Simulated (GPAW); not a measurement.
Runs of GPAW 26.7.0 on CdTe. Symmetry: F-43m, No. 216, cubic system. Conventional cell: a = 6.410 Å, b = 6.410 Å, c = 6.410 Å, α = 90.00°, β = 90.00°, γ = 90.00°. Te (site symmetry -43m) has 4 Cd at 2.78 Å as nearest neighbours. Around Cd (site symmetry -43m) lie 4 Te at 2.78 Å. 

```tsv
task	level	potentials or basis	spin	cell	k mesh	cutoff (eV)	smearing	response ecut	frequency	extrapolate	qp bands	integrate gamma	mesh quality	gap on the mesh (eV)	pressure (GPa)
single point	PBE	GPAW PAW data sets (gpaw-data 1.2.1), pw	off	as given	6 × 6 × 6	500	fermi-dirac 0.05 eV	-	-	-	-	-	not flagged	0.87	3.6
relaxation of cell and atoms	PBEsol	PAW data sets generated in the run's folder for this functional, pw	off	relaxed to 5 GPa	7 × 7 × 7	600	fermi-dirac 0.05 eV	-	-	-	-	-	not flagged	0.95	5.0
band structure	PBEsol	PAW data sets generated in the run's folder for this functional, pw	off	as given	7 × 7 × 7	600	fermi-dirac 0.05 eV	-	-	-	-	-	not flagged	(b)	1.3
single point	LDA	the program's PAW data sets (release 1.2.1) made for this functional, pw	off	as given	6 × 6 × 6	450	fermi-dirac 0.05 eV	-	-	-	-	-	not flagged	0.61	(a)
relaxation of cell and atoms	PBEsol	PAW data sets generated in the run's folder for this functional, pw	off	relaxed to 30 GPa	7 × 7 × 7	600	fermi-dirac 0.05 eV	-	-	-	-	-	not flagged	1.59	30.0
relaxation of cell and atoms	PBEsol	PAW data sets generated in the run's folder for this functional, pw	off	relaxed to 2 GPa	7 × 7 × 7	600	fermi-dirac 0.05 eV	-	-	-	-	-	not flagged	0.80	2.0
relaxation of cell and atoms	PBEsol	PAW data sets generated in the run's folder for this functional, pw	off	relaxed to 10 GPa	7 × 7 × 7	600	fermi-dirac 0.05 eV	-	-	-	-	-	not flagged	1.16	10.0
single point	PBE	GPAW PAW data sets (gpaw-data 1.2.1), pw	off	as given	6 × 6 × 6	450	fermi-dirac 0.05 eV	-	-	-	-	-	not flagged	0.87	3.2
band structure	PBEsol	PAW data sets generated in the run's folder for this functional, pw	SOC, no magnetisation	as given	7 × 7 × 7	600	fermi-dirac 0.05 eV	-	-	-	-	-	not flagged	0.43	1.3
dielectric tensor	PBE	GPAW PAW data sets (gpaw-data 1.2.1), pw	off	as given	6 × 6 × 6	450	fermi-dirac 0.001 eV	80 eV	-	-	-	-	not flagged	0.87	-
```

Task: Estimate the missing entries.

Result: (a) -1.1; (b) 0.76.

Caveats: spin-orbit coupling is left out, which moves the levels of the heavy elements (some runs); the real-space grid changes only in steps as the cell moves (some runs); the cutoff is short for stress and forces, so pressures can be off by a GPa or more (some runs); an odd mesh through Γ misses points on the zone boundary, where band edges often lie (some runs); spin-orbit coupling was added after a scalar SCF, so levels and gaps hold it while energy, forces, pressure and moments don't (some runs); this program's spin-orbit splittings come out too wide for heavy elements (some runs).

A k mesh can miss the band edges, and rows without SOC leave out spin-orbit coupling on Cd, Te.

Run times: 10 timed runs behind this (inputs of 2 atoms) needed 6.5 s to 7.4 min of wall time each (median 56 s), on one thread of various Arm Neoverse and Intel Xeon processors. For example: LDA single point, 6.5 s; PBE single point (2 runs), 15 to 17 s each; PBEsol cell relaxation (4 runs), 41 to 59 s each; PBEsol band structure (2 runs), 88 to 91 s each. The times give a sense of scale, and aren't a controlled comparison. The hosts were shared with other jobs, which can slow a run.
